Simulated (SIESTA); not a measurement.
# SnS under changes of volume

One of the cells (24.389 Å³/atom); the others are scaled copies at fixed shape and fractional positions:

```xyz
2
Lattice="0.0000 2.9000 2.9000 2.9000 0.0000 2.9000 2.9000 2.9000 0.0000" Properties=species:S:1:pos:R:3 pbc="T T T"
Sn    2.9000    2.9000    2.9000
S     0.0000    0.0000    0.0000
```

Measurements of this composition are mostly on another form, of space group No. 62.

| Quantity | Value |
| --- | --- |
| Program | SIESTA 5.4.2 |
| Functional | PBEsol |
| Potentials or basis | PseudoDojo 0.4 standard (PBEsol files) |
| Basis | DZP (energy shift 0.003 Ry; two zetas on semicore shells) |
| Grid cutoff | 500 Ry |
| Energy shift | 0.003 Ry |
| k mesh | 8 × 8 × 8 |
| Occupations | fermi-dirac, width 0.05 eV |
| Spin | no spin polarisation |

```tsv
volume (Å³/atom)	energy over the lowest point (meV/atom)	pressure (GPa)	gap on the mesh (eV)
22.926	10.07	3.1	0.73
23.413	?	?	?
23.901	0.00	0.3	0.68
24.389	0.85	-0.8	0.66
24.877	5.21	-2.0	0.56
25.365	12.70	-2.9	0.47
25.852	22.97	-3.8	0.39
```

**Question.** What does the run at 23.413 Å³/atom give?

**Answer.** Energy over the lowest point 2.86 meV/atom; pressure 1.6 GPa; gap on the mesh 0.70 eV.

Worked out: A Birch-Murnaghan fit of order 3 (a polynomial in V^(-2/3)) to the other rows has its minimum at 24.03 Å³/atom with B0 = V·E''(V) = 60 GPa and B' = 3.9. It gives 2.93 meV/atom at 23.413 Å³/atom, against the run's 2.86, and -dE/dV = 1.6 GPa, against 1.6. A parabola through the other rows of the gap, of slope -1.02 eV per unit of ln V there, gives 0.72 eV, against the run's 0.70.

Energies are extrapolated to zero smearing.

Caveats: spin-orbit coupling is left out, which moves the levels of the heavy elements; the basis of atomic orbitals isn't converged, which shifts pressures, moduli and gaps.

A mesh can miss the band edges.

Time and hardware: 7 timed runs behind this (PBEsol single point; inputs of 2 atoms) needed 24 to 27 s of wall time each (median 25 s), on one thread of Arm Neoverse V2. Launch command of the longest: `siesta SnS.fdf > SnS.out 2>&1`. The hosts were shared with other jobs, which can slow a run.
